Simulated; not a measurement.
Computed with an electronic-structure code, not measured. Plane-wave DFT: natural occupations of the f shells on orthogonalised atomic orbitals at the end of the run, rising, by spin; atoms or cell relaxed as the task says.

```
cell
1.0
     2.5989    4.5014   -4.0602
     2.5989   -4.5014   -4.0602
    -5.1978    0.0000   -4.0602
Al Cu Gd
3 12 3
Direct
  0.0000 0.6667 0.3333
  0.6667 0.3333 0.0000
  0.3333 0.0000 0.6667
  0.0000 0.3333 0.6667
  0.6667 0.0000 0.3333
  0.3333 0.6667 0.0000
  0.8333 0.3324 0.3342
  0.5000 0.9991 0.0009
  0.1667 0.6658 0.6676
  0.9991 0.0009 0.5000
  0.6658 0.6676 0.1667
  0.3324 0.3342 0.8333
  0.6676 0.1667 0.6658
  0.3342 0.8333 0.3324
  0.0009 0.5000 0.9991
  0.3333 0.3333 0.3333
  0.0000 0.0000 0.0000
  0.6667 0.6667 0.6667
```

Starting moments (μB): Gd number 1 7.73, Gd number 2 7.73, Gd number 3 7.73; others 0.

| quantity | value |
| --- | --- |
| cell charge | 0 e |
| spin | collinear |
| scf start | atoms |
| lower state search | off |
| functional | PBE |
| wave cutoff | 420 eV |
| k mesh | 3, 3, 3 |
| k shift | 0, 0, 0 mesh steps |
| gaussian smearing | 0.05 eV |
| task | single point |

Results:

```tsv
shell atom	shell element	shell spin	shell occupation 1 (e)	shell occupation 2 (e)	shell occupation 3 (e)	shell occupation 4 (e)	shell occupation 5 (e)	shell occupation 6 (e)	shell occupation 7 (e)
16	Gd	up	1	1	1	1	1	1	1
16	Gd	down	0.01	0.01	0.01	0.01	0.02	0.02	0.03
17	Gd	up	1	1	1	1	1	1	1
17	Gd	down	0.01	0.01	0.01	0.01	0.02	0.02	0.03
18	Gd	up	1	1	1	1	1	1	1
18	Gd	down	0.01	0.01	0.01	0.01	0.02	0.02	0.03
```

Caveats: Gd without a U keeps its half-filled shell, but its 4f levels lie too near the Fermi level; occupations loosely converged; open f or d shells may hold a state above the lowest.

Wall-clock times: PBE single point (18 atoms), 44 s; PBE cell relaxation (6 atoms), 2 min. They ran on 8 threads of Arm Neoverse V1. Launch command: `dft run input.yaml --threads 8 --pin off --max-ram 14336MiB --backend cpu --events-out ev --progress --plain --runs-dir out`. Each time covers all that its run computed. The hosts were shared, and the program was a development build.
